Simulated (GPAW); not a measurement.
**MnI2 in GPAW: the effect of functional**

The system is MnI2.

```xyz
3
Lattice="4.1600 0.0000 0.0000 -2.0800 3.6027 0.0000 0.0000 0.0000 6.8200" Properties=species:S:1:pos:R:3 pbc="T T T"
I     2.0800    1.2009    5.1150
I     0.0000    2.4018    1.7050
Mn    0.0000    0.0000    0.0000
```

Alike in all runs:

| Property | Result |
| --- | --- |
| Program | GPAW 26.7.0 |
| Task | band structure |
| Cutoff | 600 eV |
| Basis | pw |
| k mesh | 5 × 5 × 3 |
| Occupations | fermi-dirac, width 0.05 eV |
| Spin | collinear spin, ferromagnetic start |
| Starting moments | [0.0, 0.0, 4.0] μB |

| functional | potentials or basis | gap on the mesh (eV) | pressure (GPa) | largest force (eV/Å) |
| --- | --- | --- | --- | --- |
| PBEsol | PAW data sets generated in the run's folder for this functional | 1.16 | -2.3 | 0.52 |
| LDA | the program's PAW data sets (release 1.2.1) made for this functional | 0.92 | -3.8 | 0.63 |
| r2SCAN | GPAW PAW data sets (gpaw-data 1.2.1) | ? | ? | ? |

What does the run with functional r2SCAN give?

gap on the mesh 2.17 eV; pressure -0.3 GPa; largest force 0.33 eV/Å.

Caveats: spin-orbit coupling is left out, which moves the levels of the heavy elements; the cell's inner coordinates are idealised or old, which leaves forces on the atoms; this functional lacks dispersion, which binds the layers, so the pressure and a relaxed spacing across them are unreliable (some runs); the PAW data sets were made with another functional, which shifts forces and pressure a little (some runs).

A k mesh can miss the band edges.

Wall times with 3 atoms in the input: LDA band structure, 4.3 min; PBEsol band structure, 4.4 min; r2SCAN band structure, 13 min. They ran on one thread of Arm Neoverse V2. The times give a sense of scale, and aren't a controlled comparison. The hosts were shared with other jobs, which can slow a run.
